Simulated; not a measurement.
How many states can DFT+U reach in TiBr3 (P-1)?

Level of theory: r²SCAN+U, U_eff = 2.0 eV (Dudarev form) on Ti d, fully localised double counting, scalar-relativistic datasets, 500 eV, PAW set soft_2 (made for PBE), 4×4×3 mesh, Gaussian smearing of 0.05 eV; plane-wave PAW code unnamed.

```xyz
8
Lattice="6.4240 0.0000 0.0000 3.2073 5.5822 0.0000 3.1936 1.8587 6.2214" Properties=species:S:1:pos:R:3 pbc="T T T"
Ti    8.0017    6.4642    6.2127
Ti    4.8233    0.9767    0.0087
Br    5.9050    6.5652    4.7177
Br    6.9199    0.8757    1.5037
Br    3.8033    2.7949    1.5130
Br    9.0216    4.6460    4.7083
Br    6.9187    4.7096    1.5037
Br    5.9063    2.7313    4.7177
```

The structure is that of a cell as deposited in COD, unrelaxed.

Cell and atoms stay fixed, and the cell was started in 11 ways, of which 1 didn't converge and is left out, without spin–orbit coupling. The starts were built for 1 d electron on Ti, a formal count that the converged states needn't keep. Starting moments of the plain starts: Ti1 1.00; Ti2 1.00 μB (atoms counted from 1).

Energies count from the lowest free state found. A natural orbital (eigenvector of a shell's occupation matrix) is counted as filled above 0.75 (0.9 in a metal) and as partly filled from 0.35 up to that; ↑ and ↓ are the spin channels.

```csv
state,reached from,ΔE (meV/atom),gap (eV),P (GPa),cell spin moment (μB),site spin moments (μB),shell filling,Hubbard energy (eV/cell),flags
1,"random orbitals: random mixtures, high spin (draw 2)",0.0,1.73,1.2,2.00,Ti 0.90,"Ti 1↑ 0↓, 2.43 e",2.30,–
2,"random orbitals: single harmonics, high spin (draw 1); random orbitals: single harmonics, high spin (draw 6); random orbitals: random mixtures, high spin (draw 5); 5 more",0.1,1.65,1.2,2.00,Ti 0.89,"Ti 1↑ 0↓, 2.43 e",2.30,–
3,"random orbitals: single harmonics, high spin (draw 4)",5.8,1.38,1.2,2.00,Ti 0.89,"Ti 1↑ 0↓, 2.43 e",2.29,–
```

The lowest free state (state 1) has a gap of 1.73 eV and a whole-number cell moment of 2 μB, as a collinear insulator must have. Its natural occupations are Ti1 spin up: 0.10 0.10 0.24 0.31 0.99; Ti1 spin down: 0.06 0.08 0.08 0.23 0.24; Ti2 spin up: 0.10 0.10 0.25 0.31 0.99; Ti2 spin down: 0.06 0.08 0.08 0.23 0.24. Since all bands are wholly filled or empty, the fractional occupations (0.08, 0.10, 0.23, 0.24, 0.25, 0.31) come from mixing of the shell with the neighbours' orbitals (covalency), not from partly filled bands. The Hubbard potential on a natural orbital is U(½ − λ), so on Ti1 an orbital at λ = 0.99 is pushed 1.4 eV below one at λ = 0.31 of the same spin (U × 0.68). The gap is 1.73 eV; other splittings, such as the crystal field's, add to the Hubbard shift.

State 3 lies 5.8 meV/atom higher, or 0.047 eV per cell. It has a gap of 1.38 eV and a whole-number cell moment of 2 μB, as a collinear insulator must have; natural occupations Ti1 spin up: 0.09 0.10 0.26 0.30 0.99; Ti1 spin down: 0.06 0.08 0.08 0.23 0.24; Ti2 spin up: 0.09 0.10 0.26 0.30 0.99; Ti2 spin down: 0.06 0.08 0.08 0.23 0.24. Both fill the same number of orbitals in each spin with the same magnetic order, so they differ in which orbitals are filled. With J = 0 the Hubbard energy is (U/2) Σ λ(1 − λ), a penalty on fractional natural occupations. The sums Σ λ(1 − λ) over the cell's shells are 2.30 for state 1 and 2.29 for state 3, which at U/2 = 1.00 eV give 2.299 and 2.293 eV per cell. The two differ by 0.006 eV, within U times the program's tolerance on the occupations (0.02), so the energy difference isn't parted into terms.

In the run started from «from atoms, default search» the program noted another magnetic order, which wasn't followed up.

In the lowest free state the fixed cell carries a pressure of 1.2 GPa (the cell is smaller than this level of theory would relax to) and forces up to 0.23 eV/Å; relaxing would change energies and could change the order of close states.

A still lower state can't be excluded. U is one value of a scan, not fitted to this compound, so the states needn't resemble the real material's. A gap on the mesh alone may shrink between mesh points. Site moments are integrated in small spheres and here fall short of the shell's N↑ − N↓.

Timing: 10 timed runs behind this (inputs of 8 atoms) took 20 s to 4.5 min of wall time each (median 3.1 min), on 8 threads of Arm Neoverse V2. Launch command: `dft run input.yaml --threads 8 --pin off --max-ram 12288MiB --backend cpu --events-out ev --progress --plain --runs-dir out`. The hosts were shared, and the program was a development build.
